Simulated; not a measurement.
## LuTe, one cell by several methods

```
CELL_PARAMETERS angstrom
0.00000 2.98050 2.98050
2.98050 0.00000 2.98050
2.98050 2.98050 0.00000
ATOMIC_POSITIONS crystal
Lu 0.00000 0.00000 0.00000
Te 0.50000 0.50000 0.50000
```

Atoms are numbered in the order listed.

The cell is COD entry 1538178, as deposited and not checked against the literature; nothing was relaxed.

Spin–orbit coupling is left out, though it moves levels of the heavy atoms by tenths of an eV or more.

All numbers are computed: DFT, r2SCAN, PAW with the program's default frozen-core files, scalar-relativistic; DFT, r2SCAN, all-electron LAPW, scalar-relativistic.

For PAW: a Γ-centred 12×12×12 k mesh, Fermi–Dirac smearing of 0.03 eV, cutoff 500 eV, no spin polarisation; the PAW files were made with PBE, and the program remakes their frozen cores for this functional. LAPW targets a basis error of 1 meV/atom. The runs share mesh, smearing and spin set-up. Plane-wave (PAW) pressures include the program's estimate of the Pulay term.

Stress and pressure are positive in compression.

Levels count from the Fermi level.

```
                      quantity     PAW    LAPW
                pressure (GPa)    2.20    2.21
highest filled level at L (eV)  -4.850  -4.851
  lowest empty level at L (eV)   1.577   1.577
highest filled level at Γ (eV)  -0.335  -0.335
highest filled level at K (eV)  -0.712  -0.712
  lowest empty level at K (eV)   1.789   1.790
```

Time and hardware: of two timed runs behind this (inputs of 2 atoms), the shorter took 16 s of wall time and the longer 33 s, on one thread (processor not recorded). Launch command: `dft run input.yaml --threads 1 --pin off --max-ram 2048MiB --backend cpu --events-out ev --progress --plain --runs-dir out`. The program was a development build.
